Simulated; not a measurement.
A run of the program is set up as follows.

File input.yaml:

```yaml
crystal:
  lattice:
    - [0.0, 2.7618574834, 2.7618574834]
    - [2.7618574834, 0.0, 2.7618574834]
    - [2.7618574834, 2.7618574834, 0.0]
  atoms:
    - { symbol: Lu, position: [0.0, 0.0, 0.0], spin: 0.5 }
    - { symbol: P, position: [0.5, 0.5, 0.5] }
hamiltonian:
  xc: r2scan
  pseudopotentials: { kind: paw, xc_functional: lda, accuracy: standard }
magnetization:
  spin_polarized: true
kpoints:
  mp_grid: { grid: [8, 8, 8] }
scf:
  occupations: { method: fermi_dirac, width: 0.1 }
output:
  forces: true
  stress: true
relax:
  f_tol: 0.01
  max_steps: 40
  cell: { stress_tol: 0.05 }
```

Potentials or basis: JTH PAW LDA.

The run is started by

```sh
$ dft run input.yaml --threads 1 --pin off --max-ram 2560MiB --backend cpu --events-out ev --progress --plain --runs-dir out
```

Question: Predict the net moment.

Answer: 0.00 μB per cell.

Question: Estimate the absolute moment.

Answer: 0.00 μB per cell.

Question: Predict the space group after relaxing (to 0.05 Å).

Answer: Fm-3m (No. 225).

Question: Predict the relaxed volume.

Answer: 21.05 Å³/atom.

Final structure:
```
CELL_PARAMETERS angstrom
0.00000 2.76117 2.76117
2.76117 0.00000 2.76117
2.76117 2.76117 0.00000
ATOMIC_POSITIONS crystal
Lu 0.00000 0.00000 0.00000
P 0.50000 0.50000 0.50000
```

Caveat: the starting moments weren't kept.

Time and hardware: the r2SCAN cell relaxation behind this (2 atoms in its input) needed 2.2 min of wall time on one thread of Arm Neoverse V1, with a peak memory of 1.1 GiB. The host was shared with other jobs. The program was a development build.
